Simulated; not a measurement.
EuMg2Bi2:

```xyz
5
Lattice="4.7716 0.0000 0.0000 -2.3858 4.1323 0.0000 0.0000 0.0000 7.8365" Properties=species:S:1:pos:R:3 pbc="T T T"
Bi    0.0000    2.7549    5.8780
Bi    2.3858    1.3774    1.9585
Eu    0.0000    0.0000    0.0000
Mg    0.0000    2.7549    2.9183
Mg    2.3858    1.3774    4.9182
```

Program: an electronic-structure code. Alike in all runs: potentials or basis built-in PAW; cell as given. Hardware: 2 threads of Intel(R) Xeon(R) 6975P-C (Granite Rapids) (shared host).

Task: Order these runs on this cell by their wall time, lowest first.
A. task band structure; level r2SCAN; spin collinear, ferromagnetic start; k mesh 7 × 7 × 4; cutoff (eV) 500; smearing fermi-dirac 0.05 eV; points for each segment of the path 14
B. task band structure; level r2SCAN; spin non-collinear, ferromagnetic start, SOC; k mesh 5 × 5 × 3; cutoff (eV) 500; smearing fermi-dirac 0.05 eV; points for each segment of the path 14
C. task single point; level PBE; spin collinear, ferromagnetic start; k mesh 7 × 7 × 4; cutoff (eV) 420; smearing gaussian 0.012 eV

Result: C (10 s), A (48 s), B (280 s).

Caveats: the magnetic or orbital state may not be the lowest (some runs).
